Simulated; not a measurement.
Runs of the program on SiOs. Symmetry: Pm-3m, No. 221, cubic system. The conventional cell has a = 2.938 Å, b = 2.938 Å, c = 2.938 Å, α = 90.00°, β = 90.00°, γ = 90.00°. Os (site symmetry m-3m) is surrounded by 8 Si at 2.54 Å. Si (site symmetry m-3m) is surrounded by 8 Os at 2.54 Å. The cell comes from a database or a generator and needn't be the stable form of this composition.

```csv
task,level,potentials or basis,spin,U,cell,k mesh,cutoff (eV),smearing,driver,optimizer,fmax,steps,filter,other keys,mesh quality,gap on the mesh (eV),pressure (GPa)
relaxation of cell and atoms,r2SCAN+D3(BJ)+U,as the typed override names,"non-collinear, program default start, SOC",Os d U_eff = 4.0 eV,relaxed,8 × 8 × 8,500,methfessel-paxton 0.1 eV,calculator,FIRE,0.03,30,UnitCellFilter,"hamiltonian.hubbard = {"sites": [{"species": "Os", "l": "d", "u_eff": ",not flagged,-,0.0
elastic constants,r2SCAN+D4,JTH PAW,off,-,as given,6 × 6 × 6,600,cold 0.025 eV,chain,-,-,-,-,-,not flagged,none,(a)
single point,B3LYP+D4,PseudoDojo PBEsol,off,-,as given,6 × 6 × 6,1007,methfessel-paxton 0.05 eV,chain,-,-,-,-,-,not flagged,none,-2.5
band structure,PBEsol+D3(BJ),NC,"SOC, no magnetisation",-,as given,9 × 9 × 9,1007,tetrahedron,chain,-,-,-,-,-,not flagged,none,-8.4
projected density of states,B3LYP+D4,built-in PAW,off,-,as given,5 × 5 × 5,420,gaussian 0.1 eV,chain,-,-,-,-,scf.n_extra_bands = 4,coarse,none,-4.2
```

**Question.** Fill in the values left out.

**Answer.** (a) -2.1.

Caveats: some runs use coarse meshes; pairwise dispersion overbinds metals, which lowers pressure and volume (some runs); the potentials were made for another functional, which shifts forces and pressure (some runs); the thresholds are loose for stress (some runs); the U is typed as a test and isn't derived for this compound (some runs); the dispersion damping was fitted for another functional or another form of the correction (some runs); elastic constants of metals need much finer meshes, so these are rough (some runs); with tetrahedron occupations forces and stress needn't match the slope of the energy (some runs).

A k mesh can miss the band edges, and rows without SOC leave out spin-orbit coupling on Os.

A gap of «none» marks a metal or a gap under the smearing width.

The runs don't all hold the same shells in valence.

Runs at the PBE level aren't shown here.

Cost: 5 timed runs behind this (inputs of 2 atoms) took 9.2 to 24 s of wall time each (median 16 s), on 2 threads of Arm Neoverse V2. For example: r2SCAN+D4 elastic-constant run, 9.2 s; B3LYP+D4 single point, 16 s; PBEsol+D3(BJ) band structure with spin-orbit coupling, 20 s; r2SCAN+D3(BJ) cell relaxation, 24 s. Each time covers all that its run computed. The hosts were shared, so the times are rough. The program was a development build.
